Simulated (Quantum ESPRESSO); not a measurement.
## TiPt in Quantum ESPRESSO: convergence with density cutoff

The system is TiPt.

```
CELL_PARAMETERS angstrom
3.19200 0.00000 0.00000
0.00000 3.19200 0.00000
0.00000 0.00000 3.19200
ATOMIC_POSITIONS crystal
Pt 0.99662 0.00239 0.97603
Ti 0.48092 0.50967 0.51708
```

The cell isn't the ideal one: atoms moved at random, drawn with an rms of 0.1 Å.

```yaml
Program: Quantum ESPRESSO 7.5
Task: single point
Functional: PBE
Potentials_or_basis: SSSP 1.3 efficiency PBE
Cutoff: 748 eV
Density_cutoff: 2993 eV
k_mesh: 7 × 7 × 7
Occupations: methfessel-paxton, width 0.136 eV
Spin: no spin polarisation
```

These are the settings of the first run; the series varies density cutoff, with any setting tied to it.

Hardware: 1 thread of Arm Neoverse V2, on a shared host.

| density cutoff | energy less the tightest run, at zero smearing (meV/atom) | SCF cycles | CPU time (s) | peak memory (GiB) |
| --- | --- | --- | --- | --- |
| 220 Ry | 0.08 | 16 | 94 | 0.15 |
| 275 Ry | 0.04 | 16 | 96 | 0.17 |
| 330 Ry | 0.00 | 16 | 97 | 0.18 |
| 385 Ry | -0.01 | 16 | 98 | 0.2 |
| 440 Ry | -0.02 | 16 | 99 | 0.23 |
| 550 Ry | -0.02 | 16 | 100 | 0.27 |
| 660 Ry | 0.00 | 16 | 110 | 0.33 |
| 880 Ry | 0.00 | 16 | 110 | 0.45 |

Against the tightest run, the energy stays within 1 meV/atom from 220 Ry on. The tightest run that finished is the yardstick and may itself not be fully converged.

The run has no spin-orbit coupling, so splittings on Pt are missing.
